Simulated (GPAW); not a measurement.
# Cu (Fm-3m) in GPAW: further runs

One crystal, Cu, is run at these levels: OLYP+D4, PBE, revPBE+D4, SCAN+D3; tasks: equation of state.

Everything below comes from runs of GPAW 26.7.0. Logs are shortened: lines on timing, memory, paths and dates and some standing lists are left out, and cuts for length are marked. The log counts tension as positive stress, the text compression.

**1. The crystal as given**

It takes space group Fm-3m (No. 225, cubic). Conventional cell: a = 3.615 Å, b = 3.615 Å, c = 3.615 Å, α = 90.00°, β = 90.00°, γ = 90.00°. Cu (site symmetry m-3m) has 12 Cu at 2.56 Å as nearest neighbours.

**2. Equation of state, OLYP+D4**

The input, run.py:

```python
from ase.calculators.mixing import SumCalculator
from ase.eos import EquationOfState
from ase.io import Trajectory, read
from ase.units import GPa
from dftd4.ase import DFTD4
from gpaw import GPAW, PW, setup_paths

setup_paths.insert(0, '.')

atoms = read('Cu.xyz')

traj = Trajectory('eos.traj', 'w')
volumes, energies = [], []
for x in [0.94, 0.96, 0.98, 1.0, 1.02, 1.04, 1.06]:
    a = atoms.copy()
    a.set_cell(atoms.cell * x**(1 / 3), scale_atoms=True)
    calc = GPAW(mode=PW(600),
                xc='GGA_X_OPTX+GGA_C_LYP',
                kpts={'size': (13, 13, 13), 'gamma': True},
                occupations={'name': 'fermi-dirac', 'width': 0.05},
                nbands=14,
                convergence={'density': 1e-05, 'energy': 1e-05},
                eigensolver='davidson',
                maxiter=150,
                txt=f'eos-{x:.2f}.txt')
    a.calc = SumCalculator([calc, DFTD4(method='olyp')])
    energies.append(a.get_potential_energy())
    volumes.append(a.get_volume())
    p = -a.get_stress()[:3].mean() / GPa
    calc.write(f'eos-{x:.2f}.gpw')
    traj.write(a)
    print(f'{x:.2f} {volumes[-1]:10.4f} A^3 {energies[-1]:14.6f} eV {p:9.3f} GPa', flush=True)

v0, e0, B = EquationOfState(volumes, energies, eos='birchmurnaghan').fit()
print(f'V0 = {v0:.4f} A^3, E0 = {e0:.6f} eV, B0 = {B / GPa:.2f} GPa')
```

The input, Cu.xyz:

```xyz
1
Lattice="0.0000000000 1.8075000000 1.8075000000 1.8075000000 0.0000000000 1.8075000000 1.8075000000 1.8075000000 0.0000000000" Properties=species:S:1:pos:R:3 pbc="T T T"
Cu     0.0000000000      0.0000000000      0.0000000000
```

Potentials or basis: PAW data sets generated in the run's folder for this functional, pw.

Launch:

```
gpaw-setup -f GGA_X_OPTX+GGA_C_LYP Cu
OMP_NUM_THREADS=1 python run.py
```

Standard output:

```text
__  _  _
 | _ |_)|_||  |
 |__||  | ||/\| - 26.7.0

Input parameters:
  mode=PW(ecut=600.0),
  convergence={'density': 1e-05, 'energy': 1e-05},
  eigensolver=Davidson(niter=2),
  kpts=MonkhorstPack(size=(13, 13, 13), gamma=True),
  maxiter=150,
  nbands=14,
  occupations=Occupations(name='fermi-dirac', width=0.05),
  xc=XC(name='GGA_X_OPTX+GGA_C_LYP')

Diagonalizing LCAO Hamiltonian
Converting LCAO to pw mode

       Cu

Atoms  # Å, Bohr magnetons
|   | symbol |        x |        y |        z |    initial magnetic moments |
|---|--------|----------|----------|----------|-----------------------------|
| 0 |     Cu | 0.000000 | 0.000000 | 0.000000 | ( 0.0000,  0.0000,  0.0000) |

Unit cell  # Å
| periodic |        x |        y |        z |  lengths |    angles |
|----------|----------|----------|----------|----------|-----------|
|      yes | 0.000000 | 1.783071 | 1.783071 | 2.521644 | 60.000000 |
|      yes | 1.783071 | 0.000000 | 1.783071 | 2.521644 | 60.000000 |
|      yes | 1.783071 | 1.783071 | 0.000000 | 2.521644 | 60.000000 |

Number of symmetries: 48
Symmetry operations  # r_c * U_cc + t_c -> r_c
|    | kind |            matrix            |
|----|------|------------------------------|
|  0 |  σ   |  1, 0, 0,  1, 0,-1,  1,-1, 0 |
|  1 |  C2  |  1, 0, 0,  1,-1, 0,  1, 0,-1 |
|  2 |  E   |  1, 0, 0,  0, 1, 0,  0, 0, 1 |
|  3 |  σ   |  1, 0, 0,  0, 0, 1,  0, 1, 0 |
|  4 |  C4  |  1, 0,-1,  1, 0, 0,  1,-1, 0 |
|  5 |  S6  |  1, 0,-1,  1,-1, 0,  1, 0, 0 |
|  6 |  σ   |  1, 0,-1,  0, 1,-1,  0, 0,-1 |
|  7 |  C3  |  1, 0,-1,  0, 0,-1,  0, 1,-1 |
|  8 |  S6  |  1,-1, 0,  1, 0, 0,  1, 0,-1 |
|  9 |  C4  |  1,-1, 0,  1, 0,-1,  1, 0, 0 |
| 10 |  C3  |  1,-1, 0,  0,-1, 1,  0,-1, 0 |
| 11 |  σ   |  1,-1, 0,  0,-1, 0,  0,-1, 1 |
| 12 |  σ   |  0, 1, 0,  1, 0, 0,  0, 0, 1 |
| 13 |  C4  |  0, 1, 0,  0, 1,-1, -1, 1, 0 |
| 14 |  C3  |  0, 1, 0,  0, 0, 1,  1, 0, 0 |
| 15 |  S6  |  0, 1, 0, -1, 1, 0,  0, 1,-1 |
| 16 |  C2  |  0, 1,-1,  1, 0,-1,  0, 0,-1 |
| 17 |  σ   |  0, 1,-1,  0, 1, 0, -1, 1, 0 |
| 18 |  S4  |  0, 1,-1,  0, 0,-1,  1, 0,-1 |
| 19 |  C4  |  0, 1,-1, -1, 1, 0,  0, 1, 0 |
| 20 |  C3  |  0, 0, 1,  1, 0, 0,  0, 1, 0 |
| 21 |  σ   |  0, 0, 1,  0, 1, 0,  1, 0, 0 |
| 22 |  S6  |  0, 0, 1,  0,-1, 1, -1, 0, 1 |
| 23 |  C4  |  0, 0, 1, -1, 0, 1,  0,-1, 1 |
| 24 |  S4  |  0, 0,-1,  1, 0,-1,  0, 1,-1 |
| 25 |  C3  |  0, 0,-1,  0, 1,-1,  1, 0,-1 |
| 26 |  C2  |  0, 0,-1,  0,-1, 0, -1, 0, 0 |
| 27 |  S6  |  0, 0,-1, -1, 0, 0,  0,-1, 0 |
| 28 |  S4  |  0,-1, 1,  1,-1, 0,  0,-1, 0 |
| 29 |  C4  |  0,-1, 1,  0, 0, 1, -1, 0, 1 |
| 30 |  C2  |  0,-1, 1,  0,-1, 0,  1,-1, 0 |
| 31 |  σ   |  0,-1, 1, -1, 0, 1,  0, 0, 1 |
| 32 |  C3  |  0,-1, 0,  1,-1, 0,  0,-1, 1 |
| 33 |  S6  |  0,-1, 0,  0, 0,-1, -1, 0, 0 |
| 34 |  S4  |  0,-1, 0,  0,-1, 1,  1,-1, 0 |
| 35 |  C2  |  0,-1, 0, -1, 0, 0,  0, 0,-1 |
| 36 |  C2  | -1, 1, 0,  0, 1, 0,  0, 1,-1 |
| 37 |  S6  | -1, 1, 0,  0, 1,-1,  0, 1, 0 |
| 38 |  S4  | -1, 1, 0, -1, 0, 1, -1, 0, 0 |
| 39 |  C3  | -1, 1, 0, -1, 0, 0, -1, 0, 1 |
| 40 |  S6  | -1, 0, 1,  0, 0, 1,  0,-1, 1 |
| 41 |  C2  | -1, 0, 1,  0,-1, 1,  0, 0, 1 |
| 42 |  C3  | -1, 0, 1, -1, 1, 0, -1, 0, 0 |
| 43 |  S4  | -1, 0, 1, -1, 0, 0, -1, 1, 0 |
| 44 |  C2  | -1, 0, 0,  0, 0,-1,  0,-1, 0 |
| 45 |  i   | -1, 0, 0,  0,-1, 0,  0, 0,-1 |
| 46 |  σ   | -1, 0, 0, -1, 1, 0, -1, 0, 1 |
| 47 |  C2  | -1, 0, 0, -1, 0, 1, -1, 1, 0 |

BZ-sampling:
  Number of BZ points: 2197
  Number of IBZ points: 84

  Monkhorst-Pack size: [13, 13, 13]
  Monkhorst-Pack shift: [0, 0, 0]

K-points  # in reciprocal-cell coordinates
|     |                                coordinates |     weight |
|-----|--------------------------------------------|------------|
|   0 | (  0.00000000,   0.00000000,   0.00000000) | 0.00045517 |
|   1 | (  0.07692308,   0.07692308,   0.00000000) | 0.00273100 |
|   2 | (  0.07692308,   0.07692308,   0.07692308) | 0.00364133 |
|   3 | (  0.15384615,   0.07692308,   0.07692308) | 0.00546199 |
|   4 | (  0.15384615,   0.15384615,   0.00000000) | 0.00273100 |
|   5 | (  0.15384615,   0.15384615,   0.07692308) | 0.01092399 |
|   6 | (  0.15384615,   0.15384615,   0.15384615) | 0.00364133 |
|   7 | (  0.23076923,   0.15384615,   0.07692308) | 0.01092399 |
|   8 | (  0.23076923,   0.15384615,   0.15384615) | 0.01092399 |
|   9 | (  0.23076923,   0.23076923,   0.00000000) | 0.00273100 |
| ... |                                            |            |
|  83 | (  0.46153846,   0.46153846,   0.46153846) | 0.00364133 |

Plane wave coefficients: 388
Cutoff: 600.0 eV

Spin-components: 1 (collinear spins)
Bands:           14
Projectors:      6
Spin-degeneracy: 2
Datatype:        complex128

Parallelization:
  kpt:    1
  domain: 1
  band:   1

Density:
  Valence electrons: 11.0
  Components: 1
  Grid points: [15 15 15]
  Charge: 0.0  # |e|

Potential:
  Grid points: [15 15 15]

species:
  Cu:
    name:    Copper
    Z:       29.0
    valence: 11
    core:    18
    charge:  0.0  # [|e|]
    compensation charges:
      type: gauss
      rc: 0.33  # [Å]
      lmax: 2
    cutoffs:
      filter: 2.06  # [Å]
      core: 2.38  # [Å]
    projectors
    | kind |    occ | energy [eV] | rcut [Å] |
    |------|--------|-------------|----------|
    |   4s |  1.000 |      -4.216 |    1.164 |
    |   4p |  0.000 |      -0.697 |    1.164 |
    |   3d | 10.000 |      -4.921 |    1.058 |
    |    s |        |      22.995 |    1.164 |
    |    p |        |      26.514 |    1.164 |
    |    d |        |      22.290 |    1.058 |

    Using partial waves for Cu as LCAO basis

Reference energy: -45040.716192  # eV

eigensolver:
  Davidson
  Converge bands: occupied
  niter=2

density mixing:
  MSR1-Mixer
  Pratt-step length: 0.05
  Maximum mixing coefficient: 0.75
  Old densities: 10
  SVD Regularization: 0.005
  Good broyden scale: 1.0
  Trust region scale: 1.0
  Backstep threshold: 4.0
  History deletion threshold: 6.0
  Fourier metric: weight=20.0, sigma=0.015

occupation numbers:
  Fermi-Dirac:
    width: 0.0500  # eV

poisson solver:
  ecut: 4800.0  # eV

xc functional:
  name: GGA_X_OPTX+GGA_C_LYP with 2 nearest neighbor stencil

convergence criteria:
- Maximum integral of absolute [dens]ity change: 1e-05 electrons / valence electron
- Maximum [total energy] change in last 3 cyles: 1e-05 eV / valence electron
- Maximum integral of absolute [eigenst]ate change: 4e-08 eV^2 / valence electron
maximum number of iterations: 150

SCF iterations
|iter     | |      energy | eigst |  dens |
|---------|-|-------------|-------|-------|
|iter:   1| |   -3.627289 | -0.31 |       |
|iter:   2| |   -3.280918 | -2.48 | -0.90 |
|iter:   3| |   -2.709742 | -2.08 | -0.99 |
|iter:   4| |   -2.703556 | -3.75 | -1.80 |
|iter:   5| |   -2.699230 | -3.03 | -1.94 |
|iter:   6| |   -2.699246 | -4.45 | -3.49 |
|iter:   7| |   -2.699247c| -5.43 | -3.54 |
|iter:   8| |   -2.699245c| -7.49c| -3.79 |
|iter:   9| |   -2.699245c| -8.14c| -5.00 |
|iter:  10| |   -2.699245c| -9.08c| -5.22c|

Converged in 10 steps
Energy contributions relative to reference atoms: (reference = -45040.716192)

Energy contributions:
  Kinetic:         -12.671433
  Coulomb:          10.165853
  Zero:              0.065763
  External:          0.000000
  Xc:               -0.258050
  Entropy:          -0.002758
  Spinorbit:         0.000000
  ----------------------------
  Free energy:      -2.700624
  Extrapolated:     -2.699245

dipole moment: (-7.654216, -7.654216, -7.654216)  # |e|*Ang

Fermi level: 8.842
Eigenvalues  # (at kpt = [0.000, 0.000, 0.000])
| band index |      eig [eV] | occ [0-2] |
|------------|---------------|-----------|
|          0 |        -0.911 |     2.000 |
|          1 |         5.435 |     2.000 |
|          2 |         5.435 |     2.000 |
|          3 |         5.435 |     2.000 |
|          4 |         6.286 |     2.000 |
|          5 |         6.286 |     2.000 |
|          6 |        31.772 |     0.000 |
|          7 |        34.795 |     0.000 |
|          8 |        34.795 |     0.000 |
|          9 |        34.795 |     0.000 |
|         10 |        37.011 |     0.000 |
|         11 |        37.011 |     0.000 |
|         12 |        37.011 |     0.000 |
|         13 |        40.673 |     0.000 |

No gap
No difference between direct/indirect transitions

Stress tensor  # eV/Ang^3
|         x |         y |         z |
|-----------|-----------|-----------|
| -0.075909 |  0.000000 |  0.000000 |
|  0.000000 | -0.075909 | -0.000000 |
|  0.000000 | -0.000000 | -0.075909 |

# Writing to eos-0.96.gpw (mode='')
```

Run time: 76 s. Hardware: 1 thread of Arm Neoverse V1, shared host; peak memory 0.18 GiB.

Results:

- Equilibrium volume: 10.85 Å³/atom (rough: see the caveat)
- Bulk modulus: 181 GPa (rough)

Energy against volume, from the lowest point:
```csv
volume (Å³/atom),energy (meV/atom)
11.102,0.00
11.338,8.21
11.574,20.79
11.810,37.18
12.047,56.88
12.283,79.44
12.519,104.51
```

Caveat: with these Cu and Au data sets, volumes or pressures lay over 1.5 % or 2 GPa off other programs in two to four cells of ten; the minimum lies near or beyond the end of the volumes run.

**3. Equation of state, PBE**

The input, run.py:

```python
from ase.eos import EquationOfState
from ase.io import Trajectory
from ase.spacegroup import crystal
from ase.units import GPa
from gpaw import GPAW

# Cu 4a
atoms = crystal(['Cu'],
                basis=[[0.0, 0.0, 0.0]],
                spacegroup=225, setting=1,  # Fm-3m
                cellpar=[3.615, 3.615, 3.615, 90.0, 90.0, 90.0],
                primitive_cell=True)

traj = Trajectory('eos.traj', 'w')
volumes, energies = [], []
for x in [0.94, 0.96, 0.98, 1.0, 1.02, 1.04, 1.06]:
    a = atoms.copy()
    a.set_cell(atoms.cell * x**(1 / 3), scale_atoms=True)
    calc = GPAW(mode='lcao',
                h=0.18,
                basis='sz(dzp)',
                xc='PBE',
                kpts={'size': (13, 13, 13), 'gamma': True},
                occupations={'name': 'fermi-dirac', 'width': 0.05},
                convergence={'density': 1e-05, 'energy': 1e-05},
                maxiter=150,
                txt=f'eos-{x:.2f}.txt')
    a.calc = calc
    energies.append(a.get_potential_energy(force_consistent=True))
    volumes.append(a.get_volume())
    calc.write(f'eos-{x:.2f}.gpw')
    traj.write(a)
    print(f'{x:.2f} {volumes[-1]:10.4f} A^3 {energies[-1]:14.6f} eV', flush=True)

v0, e0, B = EquationOfState(volumes, energies, eos='birchmurnaghan').fit()
print(f'V0 = {v0:.4f} A^3, E0 = {e0:.6f} eV, B0 = {B / GPa:.2f} GPa')
```

Potentials or basis: GPAW PAW data sets (gpaw-data 1.2.1), lcao:sz(dzp).

Launch:

```
OMP_NUM_THREADS=1 python run.py
```

It took 67 s on 1 thread of Arm Neoverse V1, shared host; peak memory 0.19 GiB.

The run converged, but some of its settings lie outside the range that counts as converged, so its numbers aren't taken as properties of the crystal.

What came out:

- Equilibrium volume: 13.37 Å³/atom (rough: see the caveat)
- Bulk modulus: 100 GPa (rough)

Caveat: with these Cu and Au data sets, volumes or pressures lay over 1.5 % or 2 GPa off other programs in two to four cells of ten; the minimum lies near or beyond the end of the volumes run; the basis of atomic orbitals isn't converged, which shifts pressures, moduli and gaps.

**4. Equation of state, revPBE+D4**

The input, run.py:

```python
from ase.calculators.mixing import SumCalculator
from ase.eos import EquationOfState
from ase.io import Trajectory, read
from ase.units import GPa
from dftd4.ase import DFTD4
from gpaw import GPAW, PW

atoms = read('Cu.cif')

traj = Trajectory('eos.traj', 'w')
volumes, energies = [], []
for x in [0.94, 0.96, 0.98, 1.0, 1.02, 1.04, 1.06]:
    a = atoms.copy()
    a.set_cell(atoms.cell * x**(1 / 3), scale_atoms=True)
    calc = GPAW(mode=PW(600),
                xc='revPBE',
                kpts={'size': (13, 13, 13), 'gamma': True},
                occupations={'name': 'fermi-dirac', 'width': 0.05},
                nbands=14,
                convergence={'density': 1e-05, 'energy': 1e-05},
                maxiter=150,
                txt=f'eos-{x:.2f}.txt')
    a.calc = SumCalculator([calc, DFTD4(method='revpbe')])
    energies.append(a.get_potential_energy())
    volumes.append(a.get_volume())
    p = -a.get_stress()[:3].mean() / GPa
    calc.write(f'eos-{x:.2f}.gpw')
    traj.write(a)
    print(f'{x:.2f} {volumes[-1]:10.4f} A^3 {energies[-1]:14.6f} eV {p:9.3f} GPa', flush=True)

v0, e0, B = EquationOfState(volumes, energies, eos='birchmurnaghan').fit()
print(f'V0 = {v0:.4f} A^3, E0 = {e0:.6f} eV, B0 = {B / GPa:.2f} GPa')
```

The input, Cu.cif:

```cif
data_Cu
_cell_length_a 2.55619101
_cell_length_b 2.55619101
_cell_length_c 2.55619101
_cell_angle_alpha 60.00000000
_cell_angle_beta 60.00000000
_cell_angle_gamma 60.00000000
_space_group_name_H-M_alt 'P1'
_space_group_name_Hall 'P 1'
_space_group_IT_number 1
loop_
_space_group_symop_operation_xyz
'x,y,z'
loop_
_atom_site_label
_atom_site_type_symbol
_atom_site_symmetry_multiplicity
_atom_site_Wyckoff_symbol
_atom_site_fract_x
_atom_site_fract_y
_atom_site_fract_z
_atom_site_occupancy
Cu1 Cu 1 a 0.0000000000 0.0000000000 0.0000000000 1
```

Potentials or basis: the program's PAW data sets (release 1.2.1) made for this functional, pw.

Launch:

```
OMP_NUM_THREADS=1 python run.py
```

Run time: 78 s. Hardware: 1 thread of Arm Neoverse V1, shared host; peak memory 0.17 GiB.

The run converged. Its results:

```yaml
Equilibrium_volume: 11.37 Å³/atom
Bulk_modulus: 166 GPa
Pressure_derivative_of_the_bulk_modulus: 5.2
```

Energy against volume, from the lowest point:
| volume (Å³/atom) | energy (meV/atom) |
| --- | --- |
| 11.102 | 3.32 |
| 11.338 | 0.00 |
| 11.574 | 1.85 |
| 11.810 | 8.24 |
| 12.047 | 18.62 |
| 12.283 | 32.50 |
| 12.519 | 49.50 |

Caveat: with these Cu and Au data sets, volumes or pressures lay over 1.5 % or 2 GPa off other programs in two to four cells of ten.

(Part 1 of 2 ends here.)
